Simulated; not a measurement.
# Nb2N: candidate structures

2 trial structures of Nb2N are relaxed, then compared.

Program: an electronic-structure code. Level of theory: DFT PBE, scalar-relativistic, plane waves, PAW. These are calculated values, not measurements.

6 further runs of the same task are left out: 1 that didn't finish, 5 set aside as unsound or not needed.

**1. Starting point**

The structure is trigonal, space group P-31m (No. 162). The conventional cell has a = 5.335 Å, b = 5.335 Å, c = 5.012 Å, α = 90.00°, β = 90.00°, γ = 120.00°. Nb (site symmetry m) has 3 N at 2.17 to 2.18 Å as nearest neighbours. N (site symmetry 32) is surrounded by 6 Nb at 2.18 Å. N (site symmetry -3m) is surrounded by 6 Nb at 2.17 Å.

Structure file:

```cif
data_structure
_symmetry_space_group_name_H-M 'P 1'
_symmetry_Int_Tables_number 1
_cell_length_a 5.3347
_cell_length_b 5.3347
_cell_length_c 5.0121
_cell_angle_alpha 90.000
_cell_angle_beta 90.000
_cell_angle_gamma 120.000
_cell_volume 123.53
loop_
_atom_site_label
_atom_site_type_symbol
_atom_site_fract_x
_atom_site_fract_y
_atom_site_fract_z
_atom_site_occupancy
Nb1 Nb 0.00000 0.33417 0.75230 1
Nb2 Nb 0.33417 0.00000 0.75230 1
Nb3 Nb 0.66583 0.66583 0.75230 1
Nb4 Nb 0.00000 0.66583 0.24770 1
Nb5 Nb 0.66583 0.00000 0.24770 1
Nb6 Nb 0.33417 0.33417 0.24770 1
N1 N 0.66667 0.33333 0.50000 1
N2 N 0.33333 0.66667 0.50000 1
N3 N 0.00000 0.00000 0.00000 1
```

This is candidate A: structure listed in a database for this formula (P-31m, No. 162).

**2. Quick check of gap, pressure and forces (candidate A)**

Input file input.yaml:

```yaml
crystal:
  lattice:
    - [5.33466798, 0.0, 0.0]
    - [-2.66733399, 4.6199579914, 0.0]
    - [0.0, 0.0, 5.0121240201]
  atoms:
    - { symbol: Nb, position: [0.0, 0.3341668, 0.75229846] }
    - { symbol: Nb, position: [0.3341668, 0.0, 0.75229846] }
    - { symbol: Nb, position: [0.6658332, 0.6658332, 0.75229846] }
    - { symbol: Nb, position: [0.0, 0.6658332, 0.24770154] }
    - { symbol: Nb, position: [0.6658332, 0.0, 0.24770154] }
    - { symbol: Nb, position: [0.3341668, 0.3341668, 0.24770154] }
    - { symbol: "N", position: [0.66666667, 0.33333333, 0.5] }
    - { symbol: "N", position: [0.33333333, 0.66666667, 0.5] }
    - { symbol: "N", position: [0.0, 0.0, 0.0] }
basis:
  ecutwfc: 420
kpoints:
  mp_grid: { grid: [6, 6, 4] }
hamiltonian:
  xc: pbe
scf:
  occupations: { method: gaussian, width: 0.1 }
  lower_state_search: "off"
output:
  forces: true
  stress: true
  eigenvalues: true
```

Launch:

```
$ dft run input.yaml --threads 1 --pin off --max-ram 2560MiB --backend cpu --events-out ev --progress --plain --runs-dir out
```

Output, cut to the lines that bear on the results:

```text
Warning: RAYON_NUM_THREADS=1 ignored (pool sized by the plan → 1); use --threads N
[...]
Pseudopotentials: kind: paw
Pseudopotential: Nb, paw, valence charge 13, recommended cutoff 420 eV (normal), Nb.paw
Pseudopotential: N, paw, valence charge 5, recommended cutoff 420 eV (normal), N.paw
Functional definition: PBE
[...]
Crystal: 9 atoms, lattice volume = 123.529 Å³
Basis set: ecut = 420 eV, 2387 PW (Γ), exchange–correlation on 72×72×72 points (8 copies of the dense FFT grid, shifted against one another)
Bands: 56, of which v1, the nominal top of the filled ones, is band 47 counted from 1 (46 counted from 0)
Symmetry: 12 space group operations
Space group: P-31m (ITA 162), of the structure as read, at distance tolerance 5.0e-5 Å
[...]
Entropy (-TS):   -0.022449 eV (-2.494 meV/atom)
Fermi energy:    18.168413 eV
[...]
--- Forces (eV/Å), atoms counted from 1 ---
  atom   1  Nb     0.03967339    -0.06871633    -0.10979752
  atom   2  Nb    -0.07934678    -0.00000000    -0.10979752
  atom   3  Nb     0.03967339     0.06871633    -0.10979752
  atom   4  Nb    -0.03967339     0.06871633     0.10979752
  atom   5  Nb     0.07934678    -0.00000000     0.10979752
  atom   6  Nb    -0.03967339    -0.06871633     0.10979752
  atom   7  N      0.00000000     0.00000000     0.00000000
  atom   8  N      0.00000000     0.00000000     0.00000000
[...]
--- Stress (GPa, compression-positive) ---
       -2.668397       0.000000      -0.000000
        0.000000      -2.668397       0.000000
       -0.000000       0.000000      -3.916321
  P = ⅓ Tr σ = -3.0844 GPa (-30.844 kbar)
--- Band table (eV; the first three rows and the last of 24) ---
[...]
```

Run time: 8 s. Hardware: 1 thread of Arm Neoverse V2, shared host; peak memory 0.42 GiB.

From the probe: pressure -3.1 GPa, largest force 0.14 eV/Å, gap on this mesh none (metal). By this gap the next run takes a mesh of 12×12×8.

(Continued in part 2 of 3.)
